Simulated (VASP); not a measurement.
Runs of VASP 6.6.1 on CuO (Tenorite). Symmetry: Cc, No. 9, monoclinic system. The conventional cell has a = 4.689 Å, b = 3.427 Å, c = 5.132 Å, α = 90.00°, β = 99.65°, γ = 90.00°. Around Cu (site symmetry 1) lie 4 O at 1.91 to 2.02 Å. Around O (site symmetry 1) lie 4 Cu at 1.91 to 2.02 Å. 

```tsv
task	potentials or basis	cell	cutoff (eV)	gap on the mesh (eV)	pressure (GPa)	relaxed volume (Å³/atom)	largest force (eV/Å)
relaxation of cell and atoms	VASP PAW PBE potentials, release 64 (Cu_pv, O)	relaxed	600	none	0.0	(a)	-
relaxation of cell and atoms	VASP PAW PBE potentials, release 64 (Cu, O)	relaxed	580	none	0.0	11.18	-
relaxation of cell and atoms	VASP PAW PBE potentials, release 64 (Cu_GW, O_GW)	relaxed	630	none	-0.1	(b)	0.01
band structure	VASP PAW PBE potentials, release 64 (Cu_GW, O_GW)	as given	550	-	4.6	-	0.76
```

Alike in all rows: level PBE; no spin polarisation; k mesh 10 × 10 × 5; smearing fermi-dirac 0.05 eV.

Problem. Estimate the missing entries.

Solution. (a) 11.12; (b) 11.13.

Caveats: the run has no spin polarisation; semilocal functionals often make such compounds metallic where correlation or magnetic order opens a gap, which also shifts bond lengths; the volume moved by +10 % from the deposited cell, more than functionals usually miss (some runs).

A gap of «none» marks a metal or a gap under the smearing width.

The runs don't all hold the same shells in valence.

Wall time of the runs with 4 atoms in the input: PBE band structure, 70 s; PBE cell relaxation (3 runs), 12 to 21 min each. They ran on one MPI rank of Intel Xeon 6975P-C (Granite Rapids). Launch command: `mpirun -np 1 vasp_std > vasp.out`. This isn't a like-for-like benchmark. The hosts were shared, so the times are rough.
